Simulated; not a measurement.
cyclohexane on a (111) slab of Al (Fm-3m (No. 225)), 3 planes, outer planes Al (top) and Al (bottom), 1 a cell of 61.8 Å², relaxed and still whole (its atoms last):

```yaml
crystal:
  lattice:
    - [8.44864, 0.00000, 0.00000]
    - [-4.22432, 7.31673, 0.00000]
    - [0.00000, 0.00000, 26.53906]
  atoms:
    - { symbol: Al, position: [0.22222, 0.11111, 0.30144] }
    - { symbol: Al, position: [0.22222, 0.44444, 0.30144] }
    - { symbol: Al, position: [0.22222, 0.77778, 0.30144] }
    - { symbol: Al, position: [0.55556, 0.11111, 0.30144] }
    - { symbol: Al, position: [0.55556, 0.44444, 0.30144] }
    - { symbol: Al, position: [0.55556, 0.77778, 0.30144] }
    - { symbol: Al, position: [0.88889, 0.11111, 0.30144] }
    - { symbol: Al, position: [0.88889, 0.44444, 0.30144] }
    - { symbol: Al, position: [0.88889, 0.77778, 0.30144] }
    - { symbol: Al, position: [0.44458, 0.22248, 0.39077] }
    - { symbol: Al, position: [0.44453, 0.55557, 0.39091] }
    - { symbol: Al, position: [0.44445, 0.88880, 0.39019] }
    - { symbol: Al, position: [0.77772, 0.22227, 0.39082] }
    - { symbol: Al, position: [0.77777, 0.55563, 0.39120] }
    - { symbol: Al, position: [0.77792, 0.88872, 0.39094] }
    - { symbol: Al, position: [0.11112, 0.22223, 0.39120] }
    - { symbol: Al, position: [0.11084, 0.55543, 0.39093] }
    - { symbol: Al, position: [0.11110, 0.88882, 0.39080] }
    - { symbol: Al, position: [0.66654, 0.33328, 0.48044] }
    - { symbol: Al, position: [0.66652, 0.66680, 0.48068] }
    - { symbol: Al, position: [0.66656, 0.99970, 0.47964] }
    - { symbol: Al, position: [0.99968, 0.33314, 0.48079] }
    - { symbol: Al, position: [0.00027, 0.66684, 0.48067] }
    - { symbol: Al, position: [0.00027, 0.00001, 0.48074] }
    - { symbol: Al, position: [0.33330, 0.33337, 0.48082] }
    - { symbol: Al, position: [0.33306, 0.66673, 0.47975] }
    - { symbol: Al, position: [0.33389, 0.00015, 0.47944] }
    - { symbol: C, position: [0.62158, 0.09673, 0.62007] }
    - { symbol: C, position: [0.61080, 0.91810, 0.63676] }
    - { symbol: C, position: [0.43381, 0.75109, 0.61872] }
    - { symbol: C, position: [0.26426, 0.75957, 0.63489] }
    - { symbol: C, position: [0.27597, 0.93879, 0.61841] }
    - { symbol: C, position: [0.45266, 0.10619, 0.63639] }
    - { symbol: H, position: [0.63210, 0.10637, 0.57844] }
    - { symbol: H, position: [0.74695, 0.21526, 0.63456] }
    - { symbol: H, position: [0.73004, 0.91177, 0.62264] }
    - { symbol: H, position: [0.61690, 0.91547, 0.67830] }
    - { symbol: H, position: [0.43684, 0.74572, 0.57700] }
    - { symbol: H, position: [0.42576, 0.62406, 0.63217] }
    - { symbol: H, position: [0.14011, 0.64219, 0.61934] }
    - { symbol: H, position: [0.25129, 0.74787, 0.67633] }
    - { symbol: H, position: [0.15579, 0.94514, 0.63159] }
    - { symbol: H, position: [0.27098, 0.94116, 0.57665] }
    - { symbol: H, position: [0.45044, 0.11369, 0.67790] }
    - { symbol: H, position: [0.46052, 0.23215, 0.62197] }
```

These are results of DFT PBE+D3(BJ), scalar-relativistic, plane waves, PAW, not measurements. Cutoff 420 eV; k points 3×3×1 on the computed 45-atom cell (Γ-centred); Gaussian smearing, width 0.10 eV; no spin polarisation. The cell repeats along c with a dipole correction in the vacuum.

It binds with 0.50 eV a molecule against the clean slab and the free molecule (no zero-point or thermal terms); its shortest contact is H–Al 2.63 Å. Take first-order desorption with no barrier to adsorption, no reaction on the face and an assumed prefactor of 10^13 s⁻¹.

**Question.** How long does a molecule stay at 300 K?

**Answer.** τ = ν⁻¹·exp(E/k_BT) with k_BT = 0.0259 eV: E/k_BT = 19.3, so τ ≈ 3×10^-5 s. At about one hit a site a second (10⁻⁶ mbar) the coverage is near τ × 1 s⁻¹, so a layer needs roughly 4×10^-2 mbar.

**Question.** Where does its peak lie in a desorption experiment heated at 5 K/s?

**Answer.** The peak obeys E/(k_B·T_p²) = (ν/β)·exp(−E/k_BT_p). Solving gives T_p ≈ 192 K (E/k_BT_p = 30.2). An error of 0.1 eV in E moves it by about 38 K, and larger molecules have larger prefactors, which lowers it.

**Question.** Is this physisorption or chemisorption?

**Answer.** The tightest contact, H–Al 2.63 Å, is 1.73 times the sum of covalent radii, and deformation and lateral interaction add up to -0.03 eV; about 0.02 e cross the plane between them. This is physisorption.

Wall-clock times, where recorded: PBE+D3(BJ) cell relaxation, 2.6 s on 2 threads; PBE+D3(BJ) single point (3 runs, 18 to 45 atoms), 5.7 to 23 s each on 4 threads; PBE+D3(BJ) relaxation (5 runs, 18 to 45 atoms), 14 s to 7.3 min each on 4 threads. They ran on various Arm Neoverse and Intel Xeon processors. Launch command of the longest: `dft run input.yaml --threads 4 --pin off --max-ram 10240MiB --backend cpu --events-out ev --progress --plain --runs-dir out`. Each time covers all that its run computed. The hosts were shared with other jobs. The program was a development build.
